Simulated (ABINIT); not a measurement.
# TePdSe (P3m1) in ABINIT: a series of runs

The runs below take TePdSe through relaxation of cell and atoms, single point, with PBEsol.

All numbers are computed with ABINIT 10.8.3 (patched build); they aren't measurements. Logs are shortened: lines on timing, memory, paths and dates and some standing lists are left out, and cuts for length are marked. The log counts tension as positive stress, the text compression.

## 1. Starting point

The structure is trigonal, space group P3m1 (No. 156). The conventional cell has a = 3.927 Å, b = 3.927 Å, c = 5.029 Å, α = 90.00°, β = 90.00°, γ = 120.00°. Te (site symmetry 3m) has 3 Pd at 2.66 Å as nearest neighbours. Pd (site symmetry 3m) is surrounded by 3 Se at 2.60 Å and 3 Te at 2.66 Å. Se (site symmetry 3m) has 3 Pd at 2.60 Å as nearest neighbours.

The cell comes from a database or a generator and needn't be the stable form of this composition.

## 2. Relaxation of cell and atoms, PBEsol

run.abi

```
# Pseudopotentials
pp_dirpath "./"
pseudos "Te.upf, Pd.upf, Se.upf"

# Structure
acell 3.9274424298 3.9274424298 5.02889425 Angstrom
rprim
     1.0000000000     0.0000000000     0.0000000000
    -0.5000000000     0.8660254038     0.0000000000
     0.0000000000     0.0000000000     1.0000000000
ntypat 3
znucl 52 46 34
natom 3
typat 1 2 3
chkprim 0
chksymtnons 0
tolsym 1.0e-6
xred
            0.0            0.0   0.7305487900
            1/3            2/3   0.0089106300
            2/3            1/3   0.2605405800

# Plane-wave basis
ecut 43.0
ecutsm 0.5

# k points
kptopt 1
ngkpt 6 6 4
nshiftk 1
shiftk 0.0 0.0 0.0

# Exchange and correlation
ixc -116133

# Bands and occupations
nband 30
occopt 3
tsmear 0.00183747

# SCF cycle
nstep 80
tolvrs 1.0e-12

# Output
iomode 3
prteig 0
prtebands 0
prtwf 0
prtden 0

# Relaxation
ionmov 2
optcell 2
ntime 50
tolmxf 2.0e-5
dilatmx 1.08
```

Potentials or basis: PseudoDojo NC SR PBEsol v0.4.1 standard.

Launch:

```bash
$ mpirun --bind-to none -np 4 abinit run.abi > log 2>&1
```

run.abo:

```text
.Version 10.8.3 of ABINIT
 Symmetries : space group P3 m 1 (#156); Bravais hP (primitive hexag.)
================================================================================
 Values of the parameters that define the memory need of the present run
     intxc =       0    ionmov =       2      iscf =       7    lmnmax =       6
     lnmax =       6     mgfft =      64  mpssoang =       3    mqgrid =    3030
     natom =       3  nloc_mem =       1    nspden =       1   nspinor =       1
    nsppol =       1      nsym =       6    n1xccc =    2501    ntypat =       3
    occopt =       3   xclevel =       2
       mpw =        7728          nfft =      147456          nkpt =          24
================================================================================
================================================================================

--------------------------------------------------------------------------------
------------- Echo of variables that govern the present computation ------------
--------------------------------------------------------------------------------
 -outvars: echo values of preprocessed input variables --------
            acell      7.4217905676E+00  7.4217905676E+00  9.5032328487E+00 Bohr
              amu      1.27600000E+02  1.06420000E+02  7.89600000E+01
          chkprim           0
      chksymtnons           0
          dilatmx      1.08000000E+00
             ecut      4.30000000E+01 Hartree
           ecutsm      5.00000000E-01 Hartree
           ionmov           2
              ixc     -116133
         kptrlatt        6    0    0      0    6    0      0    0    4
          kptrlen      3.80129314E+01
            natom           3
            nband          30
            ngfft          48      48      64
             nkpt          24
            nstep          80
             nsym           6
            ntime          50
           ntypat           3
           occopt           3
          optcell           2
           prtden           0
        prtebands           0
           prteig           0
            prtwf           0
            rprim      1.0000000000E+00  0.0000000000E+00  0.0000000000E+00
                      -5.0000000000E-01  8.6602540380E-01  0.0000000000E+00
                       0.0000000000E+00  0.0000000000E+00  1.0000000000E+00
          spgroup         156
           tolmxf      2.00000000E-05
           tolsym      1.00000000E-06
           tolvrs      1.00000000E-12
           tsmear      1.83747000E-03 Hartree
            typat      1  2  3
           xangst      0.0000000000E+00  0.0000000000E+00  3.6738526094E+00
[... 1475 lines left out ...]
    2       0.000000000000      0.000000000000     -0.000020797914
    3       0.000000000000      0.000000000000     -0.000094974553

 cartesian coordinates (angstrom) at end:
    1      0.00000000000000    -0.00000000000000     3.54086886364476
    2     -0.00000000000000     2.25418158275785     0.05438751846889
    3      1.95217851537623     1.12709079137892     1.29159189549351

 cartesian forces (hartree/bohr) at end:
    1     -0.00000000000000    -0.00000000000000    -0.00001308391044
    2     -0.00000000000000    -0.00000000000000     0.00000252580976
    3     -0.00000000000000    -0.00000000000000     0.00001055810068
 frms,max,avg= 5.6670776E-06 1.3083910E-05   0.000E+00  0.000E+00 -2.737E-07 h/b

 cartesian forces (eV/Angstrom) at end:
    1     -0.00000000000000    -0.00000000000000    -0.00067280172611
    2     -0.00000000000000    -0.00000000000000     0.00012988235991
    3     -0.00000000000000    -0.00000000000000     0.00054291936620
 frms,max,avg= 2.9141285E-04 6.7280173E-04   0.000E+00  0.000E+00 -1.407E-05 e/A
 length scales=  7.378165485885  7.378165485984  9.234804863542 bohr
              =  3.904357030752  3.904357030805  4.886848277607 angstroms
 Fermi (or HOMO) energy (hartree) =   0.28296   Average Vxc (hartree)=  -0.42800
 Eigenvalues (hartree) for nkpt=  24  k points:
 kpt#   1, nband= 30, wtk=  0.00694, kpt=  0.0000  0.0000  0.0000 (reduced coord)
  -2.84801   -1.59081   -1.59081   -1.58832   -1.49217   -1.49172   -1.49172   -1.49038
  -1.49038   -1.09384   -1.09376   -1.09376   -1.09343   -1.09343   -0.25545   -0.12534
   0.04772    0.08566    0.08566    0.15512    0.15512    0.19773    0.26682    0.26682
   0.30962    0.30962    0.33821    0.39637    0.47633    0.53964
      occupation numbers for kpt#   1
   2.00000    2.00000    2.00000    2.00000    2.00000    2.00000    2.00000    2.00000
   2.00000    2.00000    2.00000    2.00000    2.00000    2.00000    2.00000    2.00000
   2.00000    2.00000    2.00000    2.00000    2.00000    2.00000    1.99969    1.99969
   0.00000    0.00000    0.00000    0.00000    0.00000    0.00000
 prteigrs : prtvol=0 or 1, do not print more k-points.

--- !EnergyTerms
iteration_state     : {dtset: 1, itime: 13, icycle: 1, }
comment             : Components of total free energy in Hartree
kinetic             :  1.80845200427372E+02
hartree             :  9.26740356474057E+01
xc                  : -6.88719492452240E+01
Ewald energy        : -2.20066160899516E+02
psp_core            :  1.05862524565122E+01
local_psp           : -2.74715758212821E+02
non_local_psp       : -8.11392523258125E+01
internal            : -3.60687632152083E+02
'-kT*entropy'       : -6.36630242769661E-04
total_energy        : -3.60688268782326E+02
total_energy_eV     : -9.81482779623009E+03
band_energy         : -3.90995826733982E+01
...

 rms coord change=  2.4673E-03   atom, delta coord (reduced):
     1       -0.000000000000     -0.000000000000     -0.005977724459
     2        0.000000000000      0.000000000000      0.002218735059
     3        0.000000000000      0.000000000000      0.003758989400

 Cartesian components of stress tensor (hartree/bohr^3)
  sigma(1 1)= -1.93756553E-07  sigma(3 2)=  0.00000000E+00
  sigma(2 2)= -1.93757427E-07  sigma(3 1)=  0.00000000E+00
  sigma(3 3)= -5.24560707E-08  sigma(2 1)=  0.00000000E+00

-Cartesian components of stress tensor (GPa)         [Pressure=  4.3148E-03 GPa]
- sigma(1 1)= -5.70051459E-03  sigma(3 2)=  0.00000000E+00
- sigma(2 2)= -5.70054030E-03  sigma(3 1)=  0.00000000E+00
- sigma(3 3)= -1.54331088E-03  sigma(2 1)=  0.00000000E+00

== END DATASET(S) ==============================================================
================================================================================

 -outvars: echo values of variables after computation  --------
            acell      7.3781654859E+00  7.3781654860E+00  9.2348048635E+00 Bohr
           etotal     -3.6068826878E+02
            fcart     -0.0000000000E+00 -0.0000000000E+00 -1.3083910443E-05
                      -0.0000000000E+00 -0.0000000000E+00  2.5258097582E-06
                      -0.0000000000E+00 -0.0000000000E+00  1.0558100685E-05
            rprim      1.0000000000E+00  0.0000000000E+00  0.0000000000E+00
                      -4.9999999999E-01  8.6602540379E-01  0.0000000000E+00
                       0.0000000000E+00  0.0000000000E+00  1.0000000000E+00
           strten     -1.9375655267E-07 -1.9375742652E-07 -5.2456070699E-08
                       0.0000000000E+00  0.0000000000E+00  0.0000000000E+00
           xangst      2.2633898526E-28 -6.1826103910E-27  3.5408688636E+00
                      -5.3978582159E-17  2.2541815828E+00  5.4387518469E-02
                       1.9521785154E+00  1.1270907914E+00  1.2915918955E+00
             xred     -8.5627230345E-28 -1.8284863527E-27  7.2457106554E-01
                       3.3333333333E-01  6.6666666667E-01  1.1129365059E-02
                       6.6666666667E-01  3.3333333333E-01  2.6429956940E-01
 Calculation completed.
```

Wall time 14 min (4 MPI ranks of Arm Neoverse V1, shared host); peak memory 0.48 GiB.

What came out:

```yaml
Free_energy: -9814.8278 eV
Relaxed_volume: 21.50 Å³/atom
Relaxed_cell: a = 3.904 Å, b = 3.904 Å, c = 4.887 Å, α = 90.00°, β = 90.00°, γ = 120.00°
Space_group_after_relaxing_to_0.05_Å: P3m1 (No. 156)
Energy_gained_by_relaxing: 8.1 meV/atom
Ionic_steps: 13
Pressure_after_relaxing: 0.0 GPa
Band_gap_on_the_k_mesh: none (metal or under the smearing width)
```

Step by step:
| step | energy change (eV) | largest force (eV/Å) | pressure (GPa) | volume (Å³) |
| --- | --- | --- | --- | --- |
| 1 | 0.0000 | 0.1234 | -2.69 | 67.18 |
| 2 | -0.0083 | 0.1137 | -1.92 | 66.63 |
| 3 | -0.0174 | 0.2048 | 0.13 | 65.23 |
| 4 | -0.0182 | 0.1861 | 0.12 | 65.18 |
| 5 | -0.0231 | 0.1060 | -0.01 | 64.67 |
| 6 | -0.0233 | 0.0998 | -0.05 | 64.67 |
| 7 | -0.0241 | 0.0295 | -0.09 | 64.56 |
| 8 | -0.0242 | 0.0092 | -0.03 | 64.52 |
| 9 | -0.0242 | 0.0031 | 0.00 | 64.51 |
| 10 | -0.0242 | 0.0024 | 0.00 | 64.51 |
| 11 | -0.0242 | 0.0009 | 0.01 | 64.51 |
| 12 | -0.0242 | 0.0007 | 0.01 | 64.51 |
| 13 | -0.0242 | 0.0007 | 0.00 | 64.51 |

Final structure:
```yaml
crystal:
  lattice:
    - [3.90436, 0.00000, 0.00000]
    - [-1.95218, 3.38127, 0.00000]
    - [0.00000, 0.00000, 4.88685]
  atoms:
    - { symbol: Te, position: [0.00000, 0.00000, 0.72457] }
    - { symbol: Pd, position: [0.33333, 0.66667, 0.01113] }
    - { symbol: Se, position: [0.66667, 0.33333, 0.26430] }
```

Spin-orbit coupling is left out, which matters for the levels of Te.

## 3. Single point, PBEsol (cell relaxed)

run.abi

```
pp_dirpath "./"
pseudos "Te.upf, Pd.upf, Se.upf"

acell 3*1.0
rprim
     7.3781654795     0.0000000000     0.0000000000
    -3.6890827492     6.3896787510     0.0000000000
     0.0000000000     0.0000000000     9.2348048618
ntypat 3
znucl 52 46 34
natom 3
typat 1 2 3
xred
     0.0000000000     0.0000000000     0.7245710700
     0.3333333300     0.6666666700     0.0111293700
     0.6666666700     0.3333333300     0.2642995700
chkprim 0
chksymtnons 0
tolsym 1.0e-6

ecut 43.0

kptopt 1
ngkpt 6 6 4
nshiftk 1
shiftk 0.0 0.0 0.0

ixc -116133

nband 30
occopt 3
tsmear 0.05 eV

nstep 100
tolvrs 1.0e-10

iomode 3
prtwf 0
prtden 0
prteig 0
prtebands 0
enunit 2
prtvol 2
```

Potentials or basis: PseudoDojo NC SR PBEsol v0.4.1 standard.

Launch:

```bash
$ mpirun --bind-to none -np 4 abinit run.abi > log 2>&1
```

Wall time 60 s (4 MPI ranks of Arm Neoverse V1, shared host); peak memory 0.4 GiB.

The run converged. Its results:

| Item | Value |
| --- | --- |
| Free energy | -9814.8278 eV |
| Pressure | 0.0 GPa |
| Band gap on the k mesh | none (metal or under the smearing width) |
| Valence electrons inside the program's atomic spheres | Te 11.91; Pd 15.25; Se 13.17 |

Levels at points of the mesh, in eV from the Fermi level:
```tsv
k point	band 22	band 23	band 24	band 25	band 26	band 27	band 28	band 29
(0.00, 0.00, 0.00)	-2.32	-0.44	-0.44	0.73	0.73	1.50	3.09	5.26
(0.50, 0.00, 0.00)	-3.30	-3.16	-2.88	-2.43	0.09	2.33	4.43	6.26
(0.00, 0.00, 0.50)	-2.39	-1.28	-1.28	-1.11	1.99	1.99	5.07	6.13
(0.50, 0.00, 0.50)	-3.19	-2.84	-2.00	-0.56	0.11	1.28	4.95	5.51
```
